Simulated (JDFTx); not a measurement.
# MgSe (F-43m) in JDFTx: equation of state

How stiff is MgSe in PBEsol, and what volume does it want? The cell is scaled to several volumes.

Everything below comes from runs of JDFTx 1.7.0 (patched build). Logs are shortened: lines on timing, memory, paths and dates and some standing lists are left out, and cuts for length are marked. The log counts tension as positive stress, the text compression.

## 1. The crystal as given

It takes space group F-43m (No. 216, cubic). Conventional cell: a = 5.938 Å, b = 5.938 Å, c = 5.938 Å, α = 90.00°, β = 90.00°, γ = 90.00°. Se (site symmetry -43m) is surrounded by 4 Mg at 2.57 Å. Mg (site symmetry -43m) has 4 Se at 2.57 Å as nearest neighbours.

The cell comes from a database or a generator and needn't be the stable form of this composition.

## 2. Equation of state, PBEsol, 24.60 Å³/atom (volume scaled by 0.94)

MgSe.in

```
lattice \
    0.0000000000     5.4959289007     5.4959289007 \
    5.4959289007     0.0000000000     5.4959289007 \
    5.4959289007     5.4959289007     0.0000000000
coords-type Lattice
ion Se     0.7500000000     0.7500000000     0.7500000000 1
ion Mg     0.0000000000     0.0000000000     0.0000000000 1

ion-species pseudo/Se.upf
ion-species pseudo/Mg.upf
elec-cutoff 43 344
elec-ex-corr gga-PBEsol
kpoint-folding 8 8 8
elec-smearing Fermi 0.0018374661
elec-n-bands 19
electronic-SCF nIterations 100 energyDiffThreshold 1e-09
electronic-minimize nIterations 30 energyDiffThreshold 1e-7
forces-output-coords Cartesian

dump-name run.$VAR
dump End Ecomponents EigStats BandEigs Kpoints Forces Stress
```

Potentials or basis: PseudoDojo-SR-PBEsol-0.4.1-standard with smoothed tails.

Run with:

```sh
$ jdftx -c 1 -i MgSe.in -o MgSe.out
```

What it wrote:

```text
*************** JDFTx 1.7.0 (patched build) ***************

Input parsed successfully to the following command list (including defaults):
[... the input with its defaults ...]

---------- Setting up symmetries ----------

Found 48 point-group symmetries of the bravais lattice
Found 24 space-group symmetries with basis
Applied RMS atom displacement 0 bohrs to make symmetries exact.

---------- Initializing the Grid ----------
R =
[            0      5.49593      5.49593  ]
[      5.49593            0      5.49593  ]
[      5.49593      5.49593            0  ]
unit cell volume = 332.012
G =
[  -0.571622   0.571622   0.571622  ]
[   0.571622  -0.571622   0.571622  ]
[   0.571622   0.571622  -0.571622  ]
Minimum fftbox size, Smin = [  68  68  68  ]
Chosen fftbox size, S = [  70  70  70  ]

---------- Initializing tighter grid for wavefunction operations ----------
R =
[            0      5.49593      5.49593  ]
[      5.49593            0      5.49593  ]
[      5.49593      5.49593            0  ]
unit cell volume = 332.012
G =
[  -0.571622   0.571622   0.571622  ]
[   0.571622  -0.571622   0.571622  ]
[   0.571622   0.571622  -0.571622  ]
Minimum fftbox size, Smin = [  48  48  48  ]
Chosen fftbox size, S = [  48  48  48  ]

---------- Exchange Correlation functional ----------
Initalized PBEsol GGA exchange.
Initalized PBEsol GGA correlation.

---------- Setting up pseudopotentials ----------
Width of ionic core gaussian charges (only for fluid interactions / plotting) set to 0

Reading pseudopotential file 'pseudo/Se.upf':
  'Se' pseudopotential, 'PBESOL' functional
  Generated using ONCVPSP code by D. R. Hamann
  16 valence electrons, 3 orbitals, 6 projectors, 1001 radial grid points, with lMax = 2
    3D    l: 2   occupation: 10.0   eigenvalue: -1.952113
    4S    l: 0   occupation:  2.0   eigenvalue: -0.635470
    4P    l: 1   occupation:  4.0   eigenvalue: -0.239251
  Core radius for overlap checks: 1.83 bohrs.

Reading pseudopotential file 'pseudo/Mg.upf':
  'Mg' pseudopotential, 'PBESOL' functional
  Generated using ONCVPSP code by D. R. Hamann
  10 valence electrons, 3 orbitals, 4 projectors, 1001 radial grid points, with lMax = 1
    2S    l: 0   occupation:  2.0   eigenvalue: -2.925002
    2P    l: 1   occupation:  6.0   eigenvalue: -1.710720
    3S    l: 0   occupation:  2.0   eigenvalue: -0.171965
  Core radius for overlap checks: 1.50 bohrs.

Initialized 2 species with 2 total atoms.

Folded 1 k-points by 8x8x8 to 512 k-points.

---------- Setting up k-points, bands, fillings ----------
Adding inversion symmetry to k-mesh for non-inversion-symmetric unit cell.
Reduced to 29 k-points under symmetry.
Computing the number of bands and number of electrons
Calculating initial fillings.
nElectrons:  26.000000   nBands: 19   nStates: 29

----- Setting up reduced wavefunction bases (one per k-point) -----
average nbasis = 4470.947 , ideal nbasis = 4471.467

---------- Setting up ewald sum ----------
Optimum gaussian width for ewald sums = 2.496156 bohr.
Real space sum over 1331 unit cells with max indices [  5  5  5  ]
Reciprocal space sum over 2197 terms with max indices [  6  6  6  ]

---------- Allocating electronic variables ----------
Initializing wave functions:  linear combination of atomic orbitals
Note: number of bands (19) exceeds available atomic orbitals (14)
Se pseudo-atom occupations:   s ( 2 )  p ( 4 )  d ( 10 )
Mg pseudo-atom occupations:   s ( 2 2 )  p ( 6 )
	FillingsUpdate:  mu: +0.287918630  nElectrons: 26.000000
LCAOMinimize: Iter:   0  F: -170.7039797701232544  |grad|_K:  2.361e-03  alpha:  1.000e+00
	FillingsUpdate:  mu: +0.263944720  nElectrons: 26.000000
LCAOMinimize: Iter:   1  F: -170.7241488882809222  |grad|_K:  3.948e-05  alpha:  6.565e-01  linmin: -3.695e-03  cgtest: -2.152e-02
	FillingsUpdate:  mu: +0.263989112  nElectrons: 26.000000
LCAOMinimize: Iter:   2  F: -170.7241566056645752  |grad|_K:  2.344e-06  alpha:  9.447e-01  linmin: -2.534e-03  cgtest:  6.132e-02
LCAOMinimize: Encountered beta<0, resetting CG.
	FillingsUpdate:  mu: +0.264010401  nElectrons: 26.000000
LCAOMinimize: Iter:   3  F: -170.7241566268917552  |grad|_K:  4.582e-07  alpha:  7.378e-01  linmin: -3.113e-06  cgtest: -1.338e-05
	FillingsUpdate:  mu: +0.264006875  nElectrons: 26.000000
LCAOMinimize: Iter:   4  F: -170.7241566278337075  |grad|_K:  2.223e-08  alpha:  8.575e-01  linmin: -4.254e-04  cgtest:  3.067e-03
LCAOMinimize: Converged (|Delta F|<1.000000e-06 for 2 iters).

-------- Electronic minimization -----------
Will mix electronic density at each iteration.
	FillingsUpdate:  mu: +0.264006875  nElectrons: 26.000000
	FillingsUpdate:  mu: +0.250758331  nElectrons: 26.000000
SCF: Cycle:  0   F: -170.777482768635849   dF: -5.333e-02   |Residual|: 9.900e-02   |deigs|: 1.281e-01
	FillingsUpdate:  mu: +0.239812008  nElectrons: 26.000000
SCF: Cycle:  1   F: -170.790853743857554   dF: -1.337e-02   |Residual|: 3.693e-02   |deigs|: 3.237e-02
	FillingsUpdate:  mu: +0.234883146  nElectrons: 26.000000
SCF: Cycle:  2   F: -170.792743117672899   dF: -1.889e-03   |Residual|: 8.739e-03   |deigs|: 1.653e-02
	FillingsUpdate:  mu: +0.235861998  nElectrons: 26.000000
SCF: Cycle:  3   F: -170.792766139744884   dF: -2.302e-05   |Residual|: 1.739e-03   |deigs|: 3.030e-03
	FillingsUpdate:  mu: +0.235813243  nElectrons: 26.000000
SCF: Cycle:  4   F: -170.792769289448614   dF: -3.150e-06   |Residual|: 9.105e-04   |deigs|: 6.850e-04
	FillingsUpdate:  mu: +0.235973207  nElectrons: 26.000000
SCF: Cycle:  5   F: -170.792769621925515   dF: -3.325e-07   |Residual|: 2.032e-04   |deigs|: 3.698e-04
	FillingsUpdate:  mu: +0.235975879  nElectrons: 26.000000
SCF: Cycle:  6   F: -170.792769656604833   dF: -3.468e-08   |Residual|: 1.062e-04   |deigs|: 3.262e-05
	FillingsUpdate:  mu: +0.235996694  nElectrons: 26.000000
SCF: Cycle:  7   F: -170.792769670482073   dF: -1.388e-08   |Residual|: 3.008e-05   |deigs|: 4.048e-05
	FillingsUpdate:  mu: +0.235994104  nElectrons: 26.000000
SCF: Cycle:  8   F: -170.792769673576913   dF: -3.095e-09   |Residual|: 9.827e-06   |deigs|: 1.952e-05
	FillingsUpdate:  mu: +0.235996260  nElectrons: 26.000000
SCF: Cycle:  9   F: -170.792769674574203   dF: -9.973e-10   |Residual|: 3.012e-06   |deigs|: 1.314e-05
	FillingsUpdate:  mu: +0.235996382  nElectrons: 26.000000
SCF: Cycle: 10   F: -170.792769674896647   dF: -3.224e-10   |Residual|: 1.436e-06   |deigs|: 1.249e-05
SCF: Converged (|Delta E|<1.000000e-09 for 2 iters).

Setting wave functions to eigenvectors of Hamiltonian

# Stress tensor in Cartesian coordinates [Eh/a0^3]:
[ -0.000113058            0            0  ]
[            0 -0.000113058            0  ]
[            0            0 -0.000113058  ]

# Ionic positions in lattice coordinates:
ion Se   0.750000000000000   0.750000000000000   0.750000000000000 1
ion Mg   0.000000000000000   0.000000000000000   0.000000000000000 1

# Forces in Cartesian coordinates:
force Se   0.000000000000000   0.000000000000000  -0.000000000000000 1
force Mg   0.000000000000000  -0.000000000000000  -0.000000000000000 1

# Energy components:
   Eewald =      -85.9195252941182588
       EH =       62.3059672105086264
     Eloc =     -166.7699529565663283
      Enl =      -70.5805010288574834
      Exc =      -31.8219988226809249
 Exc_core =        9.7100871026487319
       KE =      112.2831541141690082
-------------------------------------
     Etot =     -170.7927696748966468
       TS =        0.0000000000000012
-------------------------------------
        F =     -170.7927696748966468

IonicMinimize: Iter:   0  F: -170.792769674896647  |grad|_K:  2.107e-36
IonicMinimize: Converged (|grad|_K<1.000000e-04).

#--- Lowdin population analysis ---
# oxidation-state Se -1.239
# oxidation-state Mg +1.376

Dumping 'run.eigStats' ...
	eMin: -2.533582 at state 0 ( [ +0.000000 +0.000000 +0.000000 ] spin 0 )
	HOMO: +0.182494 at state 0 ( [ +0.000000 +0.000000 +0.000000 ] spin 0 )
	mu  : +0.235996
	LUMO: +0.284621 at state 0 ( [ +0.000000 +0.000000 +0.000000 ] spin 0 )
	eMax: +0.699013 at state 20 ( [ +0.000000 +0.500000 +0.500000 ] spin 0 )
	HOMO-LUMO gap: +0.102127
	Optical gap  : +0.102127 at state 0 ( [ +0.000000 +0.000000 +0.000000 ] spin 0 )
Done!
[note: mu as printed may lie anywhere between the filled and the empty levels]
```

Wall time 47 s (1 thread of Intel Xeon 6975P-C (Granite Rapids), shared host); peak memory 0.19 GiB.

What came out:

```yaml
Free_energy: -4647.5080 eV
Pressure: 3.3 GPa
Band_gap_on_the_k_mesh: 2.78 eV, direct
Loewdin_charges: Se -1.24; Mg +1.38 e
```

## 3. Equation of state, PBEsol, 25.12 Å³/atom (volume scaled by 0.96)

MgSe.in, as its differences from that of step 2:

```diff
@@ -1,5 +1,5 @@
 lattice \
-    0.0000000000     5.4959289007     5.4959289007 \
-    5.4959289007     0.0000000000     5.4959289007 \
-    5.4959289007     5.4959289007     0.0000000000
+    0.0000000000     5.5346339006     5.5346339006 \
+    5.5346339006     0.0000000000     5.5346339006 \
+    5.5346339006     5.5346339006     0.0000000000
 coords-type Lattice
```

Potentials or basis: PseudoDojo-SR-PBEsol-0.4.1-standard with smoothed tails.

Run with:

```sh
$ jdftx -c 1 -i MgSe.in -o MgSe.out
```

Run time: 47 s. Hardware: 1 thread of Intel Xeon 6975P-C (Granite Rapids), shared host; peak memory 0.19 GiB.

It converged, with:

- Free energy: -4647.5258 eV
- Pressure: 2.1 GPa
- Band gap on the k mesh: 2.69 eV, direct
- Loewdin charges: Se -1.24; Mg +1.37 e

## 4. Equation of state, PBEsol, 25.65 Å³/atom (volume scaled by 0.98)

MgSe.in, as its differences from that of step 3:

```diff
@@ -1,5 +1,5 @@
 lattice \
-    0.0000000000     5.5346339006     5.5346339006 \
-    5.5346339006     0.0000000000     5.5346339006 \
-    5.5346339006     5.5346339006     0.0000000000
+    0.0000000000     5.5728049958     5.5728049958 \
+    5.5728049958     0.0000000000     5.5728049958 \
+    5.5728049958     5.5728049958     0.0000000000
 coords-type Lattice
```

Run with:

```sh
$ jdftx -c 1 -i MgSe.in -o MgSe.out
```

Run time: 50 s. Hardware: 1 thread of Intel Xeon 6975P-C (Granite Rapids), shared host; peak memory 0.19 GiB.

Results (log left out):

```yaml
Free_energy: -4647.5359 eV
Pressure: 1.0 GPa
Band_gap_on_the_k_mesh: 2.60 eV, direct
Loewdin_charges: Se -1.23; Mg +1.37 e
```

## 5. Equation of state, PBEsol, 26.17 Å³/atom

MgSe.in, as its differences from that of step 4:

```diff
@@ -1,5 +1,5 @@
 lattice \
-    0.0000000000     5.5728049958     5.5728049958 \
-    5.5728049958     0.0000000000     5.5728049958 \
-    5.5728049958     5.5728049958     0.0000000000
+    0.0000000000     5.6104602259     5.6104602259 \
+    5.6104602259     0.0000000000     5.6104602259 \
+    5.6104602259     5.6104602259     0.0000000000
 coords-type Lattice
```

Run with:

```sh
$ jdftx -c 1 -i MgSe.in -o MgSe.out
```

It took 48 s on 1 thread of Intel Xeon 6975P-C (Granite Rapids), shared host; peak memory 0.2 GiB.

The run converged. Its results:

```yaml
Free_energy: -4647.5391 eV
Pressure: 0.0 GPa
Band_gap_on_the_k_mesh: 2.51 eV, direct
Loewdin_charges: Se -1.23; Mg +1.37 e
```

## 6. Equation of state, PBEsol, 26.69 Å³/atom (volume scaled by 1.02)

MgSe.in, as its differences from that of step 5:

```diff
@@ -1,5 +1,5 @@
 lattice \
-    0.0000000000     5.6104602259     5.6104602259 \
-    5.6104602259     0.0000000000     5.6104602259 \
-    5.6104602259     5.6104602259     0.0000000000
+    0.0000000000     5.6476166744     5.6476166744 \
+    5.6476166744     0.0000000000     5.6476166744 \
+    5.6476166744     5.6476166744     0.0000000000
 coords-type Lattice
```

Potentials or basis: PseudoDojo-SR-PBEsol-0.4.1-standard with smoothed tails.

Run with:

```sh
$ jdftx -c 1 -i MgSe.in -o MgSe.out
```

Wall time 52 s (1 thread of Intel Xeon 6975P-C (Granite Rapids), shared host); peak memory 0.19 GiB.

It converged, with:

* Free energy: -4647.5361 eV
* Pressure: -0.9 GPa
* Band gap on the k mesh: 2.43 eV, direct
* Loewdin charges: Se -1.22; Mg +1.36 e

## 7. Equation of state, PBEsol, 27.22 Å³/atom (volume scaled by 1.04)

MgSe.in, as its differences from that of step 6:

```diff
@@ -1,5 +1,5 @@
 lattice \
-    0.0000000000     5.6476166744     5.6476166744 \
-    5.6476166744     0.0000000000     5.6476166744 \
-    5.6476166744     5.6476166744     0.0000000000
+    0.0000000000     5.6842905375     5.6842905375 \
+    5.6842905375     0.0000000000     5.6842905375 \
+    5.6842905375     5.6842905375     0.0000000000
 coords-type Lattice
```

Run with:

```sh
$ jdftx -c 1 -i MgSe.in -o MgSe.out
```

Run time: 49 s. Hardware: 1 thread of Intel Xeon 6975P-C (Granite Rapids), shared host; peak memory 0.19 GiB.

It converged, with:

| Item | Value |
| --- | --- |
| Free energy | -4647.5275 eV |
| Pressure | -1.7 GPa |
| Band gap on the k mesh | 2.35 eV, direct |
| Loewdin charges | Se -1.22; Mg +1.36 e |

[end of part 1 of 2]
